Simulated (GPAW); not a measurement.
# SrAl2Si2 (P-3m1) in GPAW: a series of runs

One crystal, SrAl2Si2, is run at these levels: LDA, PBE; tasks: band structure.

All numbers are computed with GPAW 26.7.0; they aren't measurements. Logs are shortened: lines on timing, memory, paths and dates and some standing lists are left out, and cuts for length are marked. The log counts tension as positive stress, the text compression.

## Step 1: The crystal as given

The structure is trigonal, space group P-3m1 (No. 164). The conventional cell has a = 4.190 Å, b = 4.190 Å, c = 7.439 Å, α = 90.00°, β = 90.00°, γ = 120.00°. Sr (site symmetry -3m) is surrounded by 6 Si at 3.18 Å. Around Si (site symmetry 3m) lie 4 Al at 2.53 to 2.57 Å. Around Al (site symmetry 3m) lie 4 Si at 2.53 to 2.57 Å.

The cell is a database's computed one.

## Step 2: Band structure, LDA

run.py reads:

```python
from ase.dft.bandgap import bandgap
from ase.io import read, write
from ase.units import GPa
from gpaw import GPAW, PW, setup_paths

setup_paths.insert(0, '.')

atoms = read('SrAl2Si2.cif')

calc = GPAW(mode=PW(600),
            xc='LDA',
            kpts={'size': (5, 5, 3), 'gamma': True},
            occupations={'name': 'fermi-dirac', 'width': 0.05},
            nbands=24,
            convergence={'density': 1e-05, 'energy': 1e-05},
            maxiter=150,
            txt='gpaw.txt')
atoms.calc = calc
energy = atoms.get_potential_energy()
forces = atoms.get_forces()
stress = atoms.get_stress()
calc.write('gs.gpw')
write('result.traj', atoms)
print(f'Energy: {energy:.6f} eV')
print('Forces (eV/A):')
print(forces.round(4))
print('Stress (GPa):', (stress / GPa).round(3))
print('Fermi level:', round(calc.get_fermi_level(), 4), 'eV')
print(f'Gap: {bandgap(calc)[0]:.4f} eV, direct: {bandgap(calc, direct=True)[0]:.4f} eV')

path = atoms.cell.bandpath('GMKGALHA,LM,KH', npoints=100, eps=1e-4)
bs_calc = calc.fixed_density(kpts=path, symmetry='off', nbands=43,
                             convergence={'bands': 'CBM+6.0', 'eigenstates': 1e-6}, txt='bands.txt')
bs = bs_calc.band_structure()
bs.write('bs.json')
print(f'Gap on the path: {bandgap(bs_calc)[0]:.4f} eV')
```

SrAl2Si2.cif reads:

```cif
data_SrAl2Si2
_cell_length_a 4.19038511
_cell_length_b 4.19038511
_cell_length_c 7.43921561
_cell_angle_alpha 90.00000000
_cell_angle_beta 90.00000000
_cell_angle_gamma 120.00000000
_space_group_name_H-M_alt 'P-3m1'
_space_group_name_Hall '-P 3 2"'
_space_group_IT_number 164
loop_
_space_group_symop_operation_xyz
'x,y,z'
'-x,-y,-z'
'-y,x-y,z'
'y,-x+y,-z'
'-x+y,-x,z'
'x-y,x,-z'
'y,x,-z'
'-y,-x,z'
'x-y,-y,-z'
'-x+y,y,z'
'-x,-x+y,-z'
'x,x-y,z'
loop_
_atom_site_label
_atom_site_type_symbol
_atom_site_symmetry_multiplicity
_atom_site_Wyckoff_symbol
_atom_site_fract_x
_atom_site_fract_y
_atom_site_fract_z
_atom_site_occupancy
Sr1 Sr 1 a 0.0000000000 0.0000000000 0.0000000000 1
Si1 Si 2 d 0.3333333333 0.6666666667 0.2780626500 1
Al1 Al 2 d 0.3333333333 0.6666666667 0.6240955700 1
```

Potentials or basis: PAW data sets generated in the run's folder for this functional, pw.

Run with:

```
> gpaw-setup -f LDA Al Si Sr
> OMP_NUM_THREADS=1 python run.py
```

gpaw.txt:

```text
__  _  _
 | _ |_)|_||  |
 |__||  | ||/\| - 26.7.0

Input parameters:
  mode=PW(ecut=600.0),
  convergence={'density': 1e-05, 'energy': 1e-05},
  kpts=MonkhorstPack(size=(5, 5, 3), gamma=True),
  maxiter=150,
  nbands=24,
  occupations=Occupations(name='fermi-dirac', width=0.05),
  xc=XC(name='LDA')

Diagonalizing LCAO Hamiltonian
Converting LCAO to pw mode

         Al  Si

         Si  Al

       Sr

Atoms  # Å, Bohr magnetons
|   | symbol |         x |        y |        z |    initial magnetic moments |
|---|--------|-----------|----------|----------|-----------------------------|
| 0 |     Sr |  0.000000 | 0.000000 | 0.000000 | ( 0.0000,  0.0000,  0.0000) |
| 1 |     Si | -0.000000 | 2.419320 | 2.068568 | ( 0.0000,  0.0000,  0.0000) |
| 2 |     Si |  2.095193 | 1.209660 | 5.370648 | ( 0.0000,  0.0000,  0.0000) |
| 3 |     Al | -0.000000 | 2.419320 | 4.642782 | ( 0.0000,  0.0000,  0.0000) |
| 4 |     Al |  2.095193 | 1.209660 | 2.796434 | ( 0.0000,  0.0000,  0.0000) |

Unit cell  # Å
| periodic |         x |        y |        z |  lengths |     angles |
|----------|-----------|----------|----------|----------|------------|
|      yes |  4.190385 | 0.000000 | 0.000000 | 4.190385 |  90.000000 |
|      yes | -2.095193 | 3.628980 | 0.000000 | 4.190385 |  90.000000 |
|      yes |  0.000000 | 0.000000 | 7.439216 | 7.439216 | 120.000000 |

Number of symmetries: 12
Symmetry operations  # r_c * U_cc + t_c -> r_c
|    | kind |            matrix            |
|----|------|------------------------------|
|  0 |  σ   |  1, 1, 0,  0,-1, 0,  0, 0, 1 |
|  1 |  S6  |  1, 1, 0, -1, 0, 0,  0, 0,-1 |
|  2 |  E   |  1, 0, 0,  0, 1, 0,  0, 0, 1 |
|  3 |  C2  |  1, 0, 0, -1,-1, 0,  0, 0,-1 |
|  4 |  C2  |  0, 1, 0,  1, 0, 0,  0, 0,-1 |
|  5 |  C3  |  0, 1, 0, -1,-1, 0,  0, 0, 1 |
|  6 |  S6  |  0,-1, 0,  1, 1, 0,  0, 0,-1 |
|  7 |  σ   |  0,-1, 0, -1, 0, 0,  0, 0, 1 |
|  8 |  σ   | -1, 0, 0,  1, 1, 0,  0, 0, 1 |
|  9 |  i   | -1, 0, 0,  0,-1, 0,  0, 0,-1 |
| 10 |  C3  | -1,-1, 0,  1, 0, 0,  0, 0, 1 |
| 11 |  C2  | -1,-1, 0,  0, 1, 0,  0, 0,-1 |

BZ-sampling:
  Number of BZ points: 75
  Number of IBZ points: 12

  Monkhorst-Pack size: [5, 5, 3]
  Monkhorst-Pack shift: [0, 0, 0]

K-points  # in reciprocal-cell coordinates
|     |                                coordinates |     weight |
|-----|--------------------------------------------|------------|
|   0 | (  0.00000000,   0.00000000,   0.00000000) | 0.01333333 |
|   1 | (  0.00000000,   0.00000000,   0.33333333) | 0.02666667 |
|   2 | (  0.20000000,   0.00000000,  -0.33333333) | 0.08000000 |
|   3 | (  0.20000000,   0.00000000,   0.00000000) | 0.08000000 |
|   4 | (  0.20000000,   0.00000000,   0.33333333) | 0.08000000 |
|   5 | (  0.40000000,  -0.20000000,   0.00000000) | 0.08000000 |
|   6 | (  0.40000000,  -0.20000000,   0.33333333) | 0.16000000 |
|   7 | (  0.40000000,   0.00000000,  -0.33333333) | 0.08000000 |
|   8 | (  0.40000000,   0.00000000,   0.00000000) | 0.08000000 |
|   9 | (  0.40000000,   0.00000000,   0.33333333) | 0.08000000 |
| ... |                                            |            |
|  11 | (  0.40000000,   0.40000000,   0.33333333) | 0.16000000 |

Plane wave coefficients: 3810
Cutoff: 600.0 eV

Spin-components: 1 (collinear spins)
Bands:           24
Projectors:      25
Spin-degeneracy: 2
Datatype:        complex128

Parallelization:
  kpt:    1
  domain: 1
  band:   1

Density:
  Valence electrons: 24.0
  Components: 1
  Grid points: [24 24 45]
  Charge: 0.0  # |e|

Potential:
  Grid points: [24 24 45]

species:
  Sr:
    name:    Strontium
    Z:       38.0
    valence: 10
    core:    28
    charge:  0.0  # [|e|]
    compensation charges:
      type: gauss
      rc: 0.40  # [Å]
      lmax: 2
    cutoffs:
      filter: 2.39  # [Å]
      core: 1.85  # [Å]
    projectors
    | kind |    occ | energy [eV] | rcut [Å] |
    |------|--------|-------------|----------|
    |   4s |  2.000 |     -40.901 |    1.291 |
    |   5s |  2.000 |      -3.641 |    1.291 |
    |   4p |  6.000 |     -22.864 |    1.291 |
    |    p |        |       4.348 |    1.291 |
    |    d |        |       0.000 |    1.254 |

    Using partial waves for Sr as LCAO basis

  Si:
    name:    Silicon
    Z:       14.0
    valence: 4
    core:    10
    charge:  0.0  # [|e|]
    compensation charges:
      type: gauss
      rc: 0.33  # [Å]
      lmax: 2
    cutoffs:
      filter: 1.86  # [Å]
      core: 2.06  # [Å]
    projectors
    | kind |    occ | energy [eV] | rcut [Å] |
    |------|--------|-------------|----------|
    |   3s |  2.000 |     -10.878 |    1.058 |
    |   3p |  2.000 |      -4.162 |    1.058 |
    |    s |        |      16.334 |    1.058 |
    |    p |        |      23.049 |    1.058 |
    |    d |        |       0.000 |    1.058 |

    Using partial waves for Si as LCAO basis

  Al:
    name:    Aluminium
    Z:       13.0
    valence: 3
    core:    10
    charge:  0.0  # [|e|]
    compensation charges:
      type: gauss
      rc: 0.34  # [Å]
      lmax: 2
    cutoffs:
      filter: 1.91  # [Å]
      core: 2.36  # [Å]
    projectors
    | kind |    occ | energy [eV] | rcut [Å] |
    |------|--------|-------------|----------|
    |   3s |  2.000 |      -7.829 |    1.085 |
    |   3p |  1.000 |      -2.783 |    1.085 |
    |    s |        |      19.382 |    1.085 |
    |    p |        |      24.428 |    1.085 |
    |    d |        |       0.000 |    1.085 |

    Using partial waves for Al as LCAO basis

Reference energy: -115271.004074  # eV

eigensolver:
  PPCG
  Converge bands: occupied
  niter=2

density mixing:
  MSR1-Mixer
  Pratt-step length: 0.05
  Maximum mixing coefficient: 0.75
  Old densities: 10
  SVD Regularization: 0.005
  Good broyden scale: 1.0
  Trust region scale: 1.0
  Backstep threshold: 4.0
  History deletion threshold: 6.0
  Fourier metric: weight=20.0, sigma=0.015

occupation numbers:
  Fermi-Dirac:
    width: 0.0500  # eV

poisson solver:
  ecut: 4800.0  # eV

xc functional:
  name: None

convergence criteria:
- Maximum integral of absolute [dens]ity change: 1e-05 electrons / valence electron
- Maximum [total energy] change in last 3 cyles: 1e-05 eV / valence electron
- Maximum integral of absolute [eigenst]ate change: 4e-08 eV^2 / valence electron
maximum number of iterations: 150

SCF iterations
|iter     | |      energy | eigst |  dens |
|---------|-|-------------|-------|-------|
|iter:   1| |  -24.276203 | -0.13 |       |
|iter:   2| |  -24.166304 | -2.13 | -0.92 |
|iter:   3| |  -23.838404 | -1.96 | -0.96 |
|iter:   4| |  -23.736400 | -2.49 | -1.36 |
|iter:   5| |  -23.719906 | -3.40 | -1.69 |
|iter:   6| |  -23.719556 | -4.68 | -2.15 |
|iter:   7| |  -23.719558 | -6.10 | -3.03 |
|iter:   8| |  -23.719557c| -7.40c| -3.75 |
|iter:   9| |  -23.719557c| -7.80c| -4.23 |
|iter:  10| |  -23.719557c| -8.57c| -5.04c|

Converged in 10 steps
Energy contributions relative to reference atoms: (reference = -115271.004074)

Energy contributions:
  Kinetic:          24.023401
  Coulomb:         -16.841349
  Zero:             -0.272452
  External:          0.000000
  Xc:              -30.623542
  Entropy:          -0.011231
  Spinorbit:         0.000000
  ----------------------------
  Free energy:     -23.725173
  Extrapolated:    -23.719557

dipole moment: (-8.202209, -14.206643, -29.122862)  # |e|*Ang

Fermi level: 5.288
Eigenvalues  # (at kpt = [0.000, 0.000, 0.000])
| band index |      eig [eV] | occ [0-2] |
|------------|---------------|-----------|
|          0 |       -29.787 |     2.000 |
|        ... |               |           |
|          2 |       -11.800 |     2.000 |
|          3 |       -11.800 |     2.000 |
|          4 |        -4.920 |     2.000 |
|          5 |        -2.699 |     2.000 |
|          6 |         0.591 |     2.000 |
|          7 |         4.117 |     2.000 |
[... 8 lines left out ...]
|         16 |         8.057 |     0.000 |
|         17 |         8.057 |     0.000 |
|        ... |               |           |
|         23 |        12.921 |     0.000 |

No gap
No difference between direct/indirect transitions

Forces  # eV/Ang
|       x |        y |        z |
|---------|----------|----------|
| 0.00000 |  0.00000 |  0.00000 |  # Sr   0
| 0.00000 |  0.00000 | -0.05547 |  # Si   1
| 0.00000 |  0.00000 |  0.05547 |  # Si   2
| 0.00000 | -0.00000 |  0.05282 |  # Al   3
| 0.00000 |  0.00000 | -0.05282 |  # Al   4

Stress tensor  # eV/Ang^3
|        x |        y |        z |
|----------|----------|----------|
| 0.013591 | 0.000000 | 0.000000 |
| 0.000000 | 0.013591 | 0.000000 |
| 0.000000 | 0.000000 | 0.018934 |

# Writing to gs.gpw (mode='')
```

Wall time 1.7 min (1 thread of INTEL XEON PLATINUM 8581C at 2.10GHz (Emerald Rapids), shared host); peak memory 0.59 GiB.

Results:

```yaml
Free_energy: -23.7252 eV
Pressure: -2.5 GPa
Largest_force: 0.055 eV/Å
Band_gap_along_the_path: none (metal or under the smearing width)
```

Forces in eV/Å, atoms in the order of the input:
```
Sr   0.000  0.000  0.000
Si   0.000  0.000 -0.055
Si   0.000  0.000  0.055
Al   0.000  0.000  0.053
Al   0.000  0.000 -0.053
```

Stress tensor (GPa, compression positive):
```
-2.18  0.00  0.00
 0.00 -2.18  0.00
 0.00  0.00 -3.03
```

Levels at the corners of the path, in eV from the Fermi level:
| point | band 9 | band 10 | band 11 | band 12 | band 13 | band 14 | band 15 | band 16 |
| --- | --- | --- | --- | --- | --- | --- | --- | --- |
| Γ | -1.17 | -0.11 | 0.39 | 0.39 | 0.91 | 1.15 | 2.39 | 2.39 |
| M | -2.35 | -2.23 | -1.94 | -1.04 | -0.14 | 1.99 | 2.51 | 3.55 |
| K | -4.16 | -2.02 | -1.86 | -1.86 | 1.83 | 2.84 | 2.84 | 3.52 |
| Γ | -1.17 | -0.11 | 0.39 | 0.39 | 0.91 | 1.15 | 2.39 | 2.39 |
| A | -0.96 | -0.96 | -0.16 | -0.16 | 0.36 | 2.07 | 2.07 | 2.23 |
| L | -2.40 | -2.38 | -0.76 | -0.68 | 0.51 | 0.52 | 1.75 | 2.13 |
| H | -3.87 | -2.68 | -1.65 | -1.65 | 1.52 | 1.52 | 3.27 | 4.37 |
| A | -0.96 | -0.96 | -0.16 | -0.16 | 0.36 | 2.07 | 2.07 | 2.23 |
| L | -2.40 | -2.38 | -0.76 | -0.68 | 0.51 | 0.52 | 1.75 | 2.13 |
| M | -2.35 | -2.23 | -1.94 | -1.04 | -0.14 | 1.99 | 2.51 | 3.55 |
| K | -4.16 | -2.02 | -1.86 | -1.86 | 1.83 | 2.84 | 2.84 | 3.52 |
| H | -3.87 | -2.68 | -1.65 | -1.65 | 1.52 | 1.52 | 3.27 | 4.37 |

## Step 3: Band structure, PBE

run.py, as its differences from that of step 2:

```diff
@@ -1,3 +1,4 @@
+from ase import Atoms
 from ase.dft.bandgap import bandgap
-from ase.io import read, write
+from ase.io import write
 from ase.units import GPa
@@ -7,6 +8,15 @@
 
-atoms = read('SrAl2Si2.cif')
+atoms = Atoms(['Sr', 'Si', 'Si', 'Al', 'Al'],
+              cell=[[4.1903851104, 0.0, 0.0],
+                    [-2.0951925552, 3.6289799572, 0.0],
+                    [0.0, 0.0, 7.43921561]],
+              scaled_positions=[[0.0, 0.0, 0.0],
+                                [0.3333333333, 0.6666666667, 0.27806265],
+                                [0.6666666667, 0.3333333333, 0.72193735],
+                                [0.3333333333, 0.6666666667, 0.62409557],
+                                [0.6666666667, 0.3333333333, 0.37590443]],
+              pbc=True)
 
 calc = GPAW(mode=PW(600),
-            xc='LDA',
+            xc='PBE',
             kpts={'size': (5, 5, 3), 'gamma': True},
@@ -30,3 +40,3 @@
 
-path = atoms.cell.bandpath('GMKGALHA,LM,KH', npoints=100, eps=1e-4)
+path = atoms.cell.bandpath('GMKGALHA,LM,KH', npoints=80, eps=1e-4)
 bs_calc = calc.fixed_density(kpts=path, symmetry='off', nbands=43,
```

Potentials or basis: PAW data sets generated in the run's folder for this functional, pw.

Run with:

```
> gpaw-setup -f PBE Al Si Sr
> OMP_NUM_THREADS=1 python run.py
```

It took 82 s on 1 thread of INTEL XEON PLATINUM 8581C at 2.10GHz (Emerald Rapids), shared host; peak memory 0.52 GiB.

The run converged. Its results:

```
Free energy             : -21.3764 eV
Pressure                : 0.8 GPa
Largest force           : 0.099 eV/Å
Band gap along the path : none (metal or under the smearing width)
```

Forces in eV/Å, atoms in the order of the input:
```
Sr   0.000  0.000  0.000
Si   0.000  0.000 -0.099
Si   0.000  0.000  0.099
Al   0.000  0.000  0.037
Al   0.000  0.000 -0.037
```

Stress tensor (GPa, compression positive):
```
1.05 0.00 0.00
0.00 1.05 0.00
0.00 0.00 0.44
```

Levels at the corners of the path, in eV from the Fermi level:
| point | band 10 | band 11 | band 12 | band 13 | band 14 | band 15 |
| --- | --- | --- | --- | --- | --- | --- |
| Γ | -0.12 | 0.34 | 0.34 | 0.92 | 1.20 | 2.41 |
| M | -2.29 | -1.96 | -1.08 | -0.12 | 2.02 | 2.51 |
| K | -2.07 | -1.91 | -1.91 | 1.87 | 2.87 | 2.87 |
| Γ | -0.12 | 0.34 | 0.34 | 0.92 | 1.20 | 2.41 |
| A | -1.02 | -0.20 | -0.20 | 0.42 | 2.07 | 2.07 |
| L | -2.43 | -0.82 | -0.74 | 0.53 | 0.54 | 1.75 |
| H | -2.71 | -1.70 | -1.70 | 1.54 | 1.54 | 3.24 |
| A | -1.02 | -0.20 | -0.20 | 0.42 | 2.07 | 2.07 |
| L | -2.43 | -0.82 | -0.74 | 0.53 | 0.54 | 1.75 |
| M | -2.29 | -1.96 | -1.08 | -0.12 | 2.02 | 2.51 |
| K | -2.07 | -1.91 | -1.91 | 1.87 | 2.87 | 2.87 |
| H | -2.71 | -1.70 | -1.70 | 1.54 | 1.54 | 3.24 |
